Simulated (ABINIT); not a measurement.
GaAs, 2 atoms in the cell. Symmetry: Imm2, No. 44, orthorhombic system. The conventional cell has a = 4.956 Å, b = 5.263 Å, c = 2.970 Å, α = 90.00°, β = 90.00°, γ = 90.00°. As (site symmetry mm2) is surrounded by 4 Ga at 2.67 to 2.69 Å and 2 As at 2.97 Å. Around Ga (site symmetry mm2) lie 4 As at 2.67 to 2.69 Å and 2 Ga at 2.97 Å. Measurements of this composition are mostly on another form, of space group No. 216.

* Program: ABINIT 10.8.3 (patched build)
* Task: single point
* Functional: PBE
* Potentials or basis: JTH PAW PBE v2.0
* Cutoff: 463 eV
* k mesh: 10 × 10 × 10
* Occupations: fermi-dirac, width 0.05 eV
* Spin: no spin polarisation
* Fine-grid cutoff: 925.187 eV

Potentials or basis: JTH PAW PBE v2.0.

Command:

```bash
$ abinit run.abi > log 2>&1
```

Hardware: 1 thread of Arm Neoverse V2 (shared host).

Problem. How long does it take, and how much memory?

Solution. It took 85 s on 1 thread of Arm Neoverse V2, with other jobs on the host, peak memory 0.17 GiB. Counts: scf iterations 11, mpi ranks 1, k points 171, bands 18, plane waves 890.
